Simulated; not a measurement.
# Barrier of one jump, Si in SiC

Computed with DFT PBE, scalar-relativistic, plane waves, PAW. (420 eV cutoff, 2×2×2 k-mesh, Gaussian smearing of 0.02 eV, no spin polarisation)

In a supercell of 32 host sites, interstitial Si hops to an equivalent place, moving 2.54 Å between the relaxed ends. Climbing-image nudged elastic band at fixed cell with images 0 (start) to 4 (end), the path measured over all atoms, converged to 0.05 eV/Å; the order of the saddle wasn't checked, and the small cell leaves errors of about a tenth of an eV.

Command:

```bash
dft run input.yaml --threads 4 --pin off --max-ram 8192MiB --backend cpu --events-out ev --progress --plain --runs-dir out
```

Input:

```yaml
crystal:
  lattice:
    - [6.1838730322, 0.0, 0.0]
    - [-3.0919365161, 5.3553911397, 0.0]
    - [0.0, 0.0, 10.1485845858]
  atoms:
    - { symbol: Si, position: [0.1812293781, 0.3615700225, 0.2608303895] }
    - { symbol: Si, position: [0.1673588033, 0.3349269409, 0.7482778754] }
    - { symbol: Si, position: [0.1747601636, 0.8252033811, 0.2624984443] }
    - { symbol: Si, position: [0.166905006, 0.8331313538, 0.7487643134] }
    - { symbol: Si, position: [0.6673043775, 0.3326586157, 0.2572473518] }
    - { symbol: Si, position: [0.6670412472, 0.3329950794, 0.7477371066] }
    - { symbol: Si, position: [0.6385211787, 0.818841587, 0.2608489216] }
    - { symbol: Si, position: [0.6651029028, 0.8326755086, 0.7482752442] }
    - { symbol: Si, position: [0.3345327169, 0.1680913819, 0.5013134836] }
    - { symbol: Si, position: [0.3366345471, 0.1706063029, 0.9929705347] }
    - { symbol: Si, position: [0.3326347464, 0.6673696432, 0.5047145955] }
    - { symbol: Si, position: [0.3325358463, 0.667561639, 0.9955906723] }
    - { symbol: Si, position: [0.8327603601, 0.1672691835, 0.5010331565] }
    - { symbol: Si, position: [0.8341087678, 0.1659649422, 0.9928467675] }
    - { symbol: Si, position: [0.8319166771, 0.6654618899, 0.5013171111] }
    - { symbol: Si, position: [0.8295186888, 0.6635326736, 0.9929344875] }
    - { symbol: C, position: [0.1677330698, 0.3361729969, 0.4417728328] }
    - { symbol: C, position: [0.1698515572, 0.3399557255, 0.9335487126] }
    - { symbol: C, position: [0.1666881062, 0.8333283867, 0.4428687465] }
    - { symbol: C, position: [0.1686350486, 0.8314766247, 0.9343553637] }
    - { symbol: C, position: [0.6666452271, 0.33333828, 0.4410393151] }
    - { symbol: C, position: [0.6679304286, 0.3321697922, 0.9329176091] }
    - { symbol: C, position: [0.6638408099, 0.8322914203, 0.4417827198] }
    - { symbol: C, position: [0.6601045815, 0.8302336623, 0.9335259274] }
    - { symbol: C, position: [0.3492850301, 0.1847072657, 0.1892803178] }
    - { symbol: C, position: [0.3328910673, 0.1668391584, 0.687707998] }
    - { symbol: C, position: [0.3294844479, 0.6706202077, 0.1845523242] }
    - { symbol: C, position: [0.3330015508, 0.6670214386, 0.687258753] }
    - { symbol: C, position: [0.8313011864, 0.1688201854, 0.1896720866] }
    - { symbol: C, position: [0.83383217, 0.1662000962, 0.6871212023] }
    - { symbol: C, position: [0.8153561808, 0.6507843449, 0.1892720527] }
    - { symbol: C, position: [0.8331918137, 0.6671370354, 0.6877102949] }
    - { symbol: Si, position: [0.0036944859, -0.0036590485, 0.1441359501] }
basis:
  ecutwfc: 420
  xc_grid: 2
kpoints:
  mp_grid: { grid: [2, 2, 2], shift: [0.0, 0.0, 0.0] }
hamiltonian:
  xc: pbe
scf:
  occupations: { method: gaussian, width: 0.02 }
output:
  forces: true
neb:
  images: 3
  f_tol: 0.05
  max_iterations: 70
  order_check: false
  final_atoms:
    - { symbol: Si, position: [0.1672691835, 0.3345088234, 0.2510331565] }
    - { symbol: Si, position: [0.1659649422, 0.3318561744, 0.7428467675] }
    - { symbol: Si, position: [0.1680913819, 0.833558665, 0.2513134836] }
    - { symbol: Si, position: [0.1706063029, 0.8339717559, 0.7429705347] }
    - { symbol: Si, position: [0.6673696432, 0.3347348968, 0.2547145955] }
    - { symbol: Si, position: [0.667561639, 0.3350257926, 0.7455906723] }
    - { symbol: Si, position: [0.6654618899, 0.8335452128, 0.2513171111] }
    - { symbol: Si, position: [0.6635326736, 0.8340139848, 0.7429344875] }
    - { symbol: Si, position: [0.3349269409, 0.1675681376, 0.4982778754] }
    - { symbol: Si, position: [0.3615700225, 0.1803406444, 1.0108303895] }
    - { symbol: Si, position: [0.3329950794, 0.6659538322, 0.4977371066] }
    - { symbol: Si, position: [0.3326586157, 0.6653542383, 1.0072473518] }
    - { symbol: Si, position: [0.8326755086, 0.1675726058, 0.4982752442] }
    - { symbol: Si, position: [0.818841587, 0.1803204083, 1.0108489216] }
    - { symbol: Si, position: [0.8331313538, 0.6662263478, 0.4987643134] }
    - { symbol: Si, position: [0.8252033811, 0.6504432175, 1.0124984443] }
    - { symbol: C, position: [0.1662000962, 0.3323679262, 0.4371212023] }
    - { symbol: C, position: [0.1688201854, 0.3375189989, 0.9396720866] }
    - { symbol: C, position: [0.1668391584, 0.8339480911, 0.437707998] }
    - { symbol: C, position: [0.1847072657, 0.8354222355, 0.9392803178] }
    - { symbol: C, position: [0.6670214386, 0.3340198877, 0.437258753] }
    - { symbol: C, position: [0.6706202077, 0.3411357598, 0.9345523242] }
    - { symbol: C, position: [0.6671370354, 0.8339452217, 0.4377102949] }
    - { symbol: C, position: [0.6507843449, 0.8354281641, 0.9392720527] }
    - { symbol: C, position: [0.3361729969, 0.1684399271, 0.1917728328] }
    - { symbol: C, position: [0.3399557255, 0.1701041683, 0.6835487126] }
    - { symbol: C, position: [0.33333828, 0.6666930529, 0.1910393151] }
    - { symbol: C, position: [0.3321697922, 0.6642393636, 0.6829176091] }
    - { symbol: C, position: [0.8322914203, 0.1684506103, 0.1917827198] }
    - { symbol: C, position: [0.8302336623, 0.1701290807, 0.6835259274] }
    - { symbol: C, position: [0.8333283867, 0.6666402804, 0.1928687465] }
    - { symbol: C, position: [0.8314766247, 0.6628415761, 0.6843553637] }
    - { symbol: Si, position: [-0.0036590485, -0.0073535345, -0.1058640499] }
```

Course of the band:

```tsv
iteration	largest band force (eV/Å)	climbing image	energies over image 0 (eV)
1	12.294	none	0.000 3.266 6.053 3.253 0.000
2	3.007	none	0.000 1.978 3.183 1.882 0.000
3	0.800	none	0.000 1.722 2.839 1.621 0.000
4	0.352	2	0.000 1.703 2.776 1.600 0.000
5	0.402	2	0.000 1.629 2.746 1.652 0.000
6	0.570	2	0.000 1.619 2.719 1.638 0.000
7	0.740	2	0.000 1.600 2.680 1.607 0.000
8	1.582	2	0.000 1.554 2.558 1.558 0.000
9	1.996	2	0.000 1.522 2.364 1.475 0.000
10	1.556	2	0.000 1.366 1.994 1.221 0.000
21	0.785	2	0.000 0.778 0.948 0.036 0.000
22	0.262	2	0.000 0.664 0.919 0.013 0.000
23	0.316	2	0.000 0.641 0.911 -0.011 0.000
24	0.152	2	0.000 0.630 0.907 -0.002 0.000
25	0.100	2	0.000 0.624 0.904 -0.004 0.000
26	0.078	2	0.000 0.624 0.902 0.006 0.000
27	0.046	2	0.000 0.624 0.901 0.006 0.000
28	0.080	2	0.000 0.624 0.900 0.006 0.000
29	0.046	2	0.000 0.623 0.900 0.008 0.000
30	0.047	2	0.000 0.623 0.899 0.008 0.000
```

Final band:

```tsv
image	path (Å)	E − E(0) (eV)	Si x (Å)	Si y (Å)	Si z (Å)	force on Si (eV/Å)
0	0.00	0.000	0.034	-0.020	1.463	0.00
1	1.26	0.623	0.407	-0.369	0.747	0.07
2	2.52	0.899	0.193	-0.558	-0.229	0.04
3	3.36	0.008	0.098	-0.328	-0.917	0.61
4	4.20	0.000	0.000	-0.039	-1.074	0.00
```

Barrier 0.90 eV. Time: 7.8 min on 4 threads of Arm Neoverse V1, with other jobs on the host, peak memory 1.7 GiB.